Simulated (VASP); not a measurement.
A run of VASP 6.6.1 is set up as follows.

File INCAR:

```
PREC = Accurate ; ENCUT = 520
EDIFF = 1E-7 ; ISMEAR = -1
SIGMA = 0.05 ; LREAL = F
LASPH = T ; NELM = 60
ALGO = Normal ; ISIF = 2
LWAVE = F ; LCHARG = T
GGA = PE ; LELF = T
LVHAR = T ; NBANDS = 32
```

File KPOINTS:

```
Automatic mesh
0
Gamma
  7 7 7
```

The input POSCAR:

```
Bi2TeSe2
1.0
    2.0915000000      1.2075280880      9.7123333333
   -2.0915000000      1.2075280880      9.7123333333
    0.0000000000     -2.4150561760      9.7123333333
Bi Te Se
2 1 2
Direct
    0.6019400000      0.6019400000      0.6019400000
    0.3980600000      0.3980600000      0.3980600000
    0.0000000000      0.0000000000      0.0000000000
    0.7884000000      0.7884000000      0.7884000000
    0.2116000000      0.2116000000      0.2116000000
```

Potentials or basis: VASP PAW PBE potentials, release 64 (Bi_d, Te, Se).

The run is started by

```sh
$ cat potpaw_PBE.64/Bi_d/POTCAR potpaw_PBE.64/Te/POTCAR potpaw_PBE.64/Se/POTCAR > POTCAR
$ mpirun -np 1 vasp_std > vasp.out
```

Problem. Predict the pressure.

Solution. 4.7 GPa.

Problem. Estimate the largest force.

Solution. 1.848 eV/Å.

Problem. What does it give for the band gap on the k mesh?

Solution. 0.49 eV, direct.

Forces on the atoms (eV/Å):
```
Bi   0.000  0.000 -1.848
Bi   0.000  0.000  1.848
Te   0.000  0.000  0.000
Se   0.000  0.000 -0.463
Se   0.000  0.000  0.463
```

Caveat: spin-orbit coupling is left out, which as a rule narrows the gap of such compounds by several tenths of an eV; an odd mesh through Γ misses points on the zone boundary, where band edges often lie; forces of over 1 eV/Å show positions far from the minimum, so gaps and moduli don't describe the material at rest. A hybrid or GW would open this gap; PBE tends to underestimate it.

Cost: the PBE single point behind this (5 atoms in its input) took 15 min on one MPI rank of Intel Xeon Platinum 8559C (Emerald Rapids). The host was shared with other jobs, which can slow a run.
